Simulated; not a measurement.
**Calculated gradients around a point defect for SiC with Ge replacing Si**

Defect: Ge replacing Si, neutral cell, 32 atoms; a supercell of SiC (wurtzite type, P6_3mc) built from a COD entry, with all atoms left at the host's positions.

```cif
data_Si15GeC16
_symmetry_space_group_name_H-M 'P3m1'
_symmetry_Int_Tables_number 156
_cell_length_a 6.1520
_cell_length_b 6.1520
_cell_length_c 10.0960
_cell_angle_alpha 90.000
_cell_angle_beta 90.000
_cell_angle_gamma 120.000
loop_
_atom_site_label
_atom_site_type_symbol
_atom_site_symmetry_multiplicity
_atom_site_Wyckoff_symbol
_atom_site_fract_x
_atom_site_fract_y
_atom_site_fract_z
Ge Ge 1 a 0.0000 0.0000 0.0000
Si2 Si 1 a 0.0000 0.0000 0.5000
Si3 Si 3 d 0.0000 0.5000 0.0000
Si4 Si 3 d 0.0000 0.5000 0.5000
Si9 Si 3 d 0.1667 0.8333 0.2500
Si10 Si 3 d 0.1667 0.8333 0.7500
Si15 Si 1 c 0.6667 0.3333 0.2500
Si16 Si 1 c 0.6667 0.3333 0.7500
C17 C 1 a 0.0000 0.0000 0.1925
C18 C 1 a 0.0000 0.0000 0.6925
C19 C 3 d 0.0000 0.5000 0.1925
C20 C 3 d 0.0000 0.5000 0.6925
C25 C 3 d 0.1667 0.8333 0.4425
C26 C 3 d 0.1667 0.8333 0.9425
C31 C 1 c 0.6667 0.3333 0.4425
C32 C 1 c 0.6667 0.3333 0.9425
```

One atom of each set is listed.

The numbers come from a DFT calculation (PBE, plane waves and PAW, scalar-relativistic, 420 eV cutoff, Γ-centred 4×4×2 k-points, Fermi–Dirac smearing 0.01 eV).

C_Q = eQV_zz/h, which is 24.18 MHz for Q = 1 b and V_zz = 10²¹ V/m²; η = (V_xx − V_yy)/V_zz.

Moments used: Q(73Ge) = -196.0 mb. A dash for C_Q marks nuclei without such a moment.

The last gradient column comes from a run on the pure host: its own cell of 4 atoms at the same lattice, PBE, 12×12×7 k-points, atoms as given. Small differences can come from the two k-meshes. The host run has forces up to 0.8 eV/Å, so its positions are off equilibrium and its gradients hang on them. Its pressure is 4 GPa.

Question: What gradients do the nuclei at and around the defect feel?

Answer: The run is not spin-polarised.

```
site  atoms alike  distance (Å)  to the next image (Å)  V_zz (10²¹ V/m²)     η  C_Q (MHz)  V_zz (η) in the pure host
  Ge            1          0.00                   6.15              4.52  0.00      -21.4             Si 1.68 (0.00)
 C26            3          1.87                   4.73              0.38  0.82          –                0.24 (0.00)
 C17            1          1.94                   6.45              0.55  0.00          –                0.24 (0.00)
 Si3            3          3.08                   3.08              1.77  0.12          –                1.68 (0.00)
 Si9            3          3.09                   5.33              1.67  0.09          –                1.68 (0.00)
Si10            3          3.09                   5.33              1.60  0.00          –                1.68 (0.00)
 C31            1          5.71                   5.71              0.24  0.00          –                0.24 (0.00)
 Si4            3          5.91                   5.91              1.67  0.00          –                1.68 (0.00)
```

The nearest sites are listed, then the nearest (where missing) and the farthest of each element: 8 of 16 sites, with |V_zz| up to 1.72 on the others.

Against the pure host, among the host's own atoms, the gradient tensor moves most on C26 at 1.87 Å, by 0.43 along its most changed direction (V_zz from 0.24 to 0.38, now along another axis); on Si4, the farthest listed (5.91 Å), it moves by 0.01. On C26 the largest value lies along another axis than in the host, so the two V_zz can't be compared directly.

The impurity has 4 C at 1.87–1.94 Å; also 1 C at 3.10 Å.

Forces reach 0.8 eV/Å even beyond 5.5 Å from the defect, so the host's positions may themselves be off equilibrium. The defect repeats with the cell of 32 atoms, so it feels its images. Si3, C31 and Si4 lie about as near to a second image as to the first, so V_zz and η there (zeros too) aren't those beside a lone defect. The cell keeps the host's lattice, and with the defect in it the PBE pressure is 6 GPa. The neighbours have not yet relaxed around the defect (largest force 2.2 eV/Å), and relaxing can change the values around it severalfold.

Of two timed runs behind this (inputs of 4 to 32 atoms), the shorter took 12 s of wall time and the longer 35 s, on one thread of Arm Neoverse N1 or Arm Neoverse V2. Launch command: `dft run input.yaml --threads 1 --pin off --max-ram 3072MiB --backend cpu --events-out ev --progress --plain --runs-dir out`. The machines were shared, and the program was a development build.
